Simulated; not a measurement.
An input for the program (ThSO):

input.yaml

```yaml
crystal:
  lattice: { a: 3.963, b: 3.963, c: 6.746, alpha: 90.0, beta: 90.0, gamma: 90.0 }
  space_group: 129
  setting: { origin_choice: 1 }
  reduce_to_primitive: true
  atoms:
    - { symbol: Th, wyckoff: "2c", position: [0.5, 0.0, 0.8] }
    - { symbol: S, wyckoff: "2c", position: [0.5, 0.0, 0.353] }
    - { symbol: O, wyckoff: "2a", position: [0.5, 0.5, 0.0] }
hamiltonian:
  xc: pbesol
  pseudopotentials: { kind: nc_fr, accuracy: standard, xc_functional: pbesol }
  hubbard:
    sites: [{ species: Th, l: f, u_eff: 6.0 }]
    projectors: all-electron-atomic
magnetization:
  noncollinear: true
  spin_orbit: true
kpoints:
  mp_grid: { grid: [7, 7, 4] }
scf:
  occupations: { method: fixed }
output:
  forces: true
  stress: true
  eigenvalues: true
```

Potentials or basis: NC with PseudoDojo standard (PBEsol files).

Launch:

```bash
$ dft run input.yaml --threads 2 --pin off --max-ram 5120MiB --backend cpu --events-out ev --progress --plain --runs-dir out
```

Task: How does this run end?

Result: The run stopped without a result. It printed:

Output:

```text
[... 15 lines left out ...]
memory limit exceeded: the `energy derivatives` phase needs 6.62 GiB against the run's memory maximum of 5.00 GiB; largest carriers: hubbard atomic tables 1.98 GiB, hubbard raw tables 1.98 GiB, wavefunctions 1.48 GiB, unmodelled-tail allowance 0.30 GiB, non-local stress 0.26 GiB; wavefunction blocks cannot be spilled: the DFT+U terms tabulate every k-point at once
```

The PBEsol+U single point with spin-orbit coupling behind this (6 atoms in its input) lasted 2.1 s of wall time on 2 threads of Intel Xeon Platinum 8375C (Ice Lake). The host was shared with other jobs. The program was a development build.
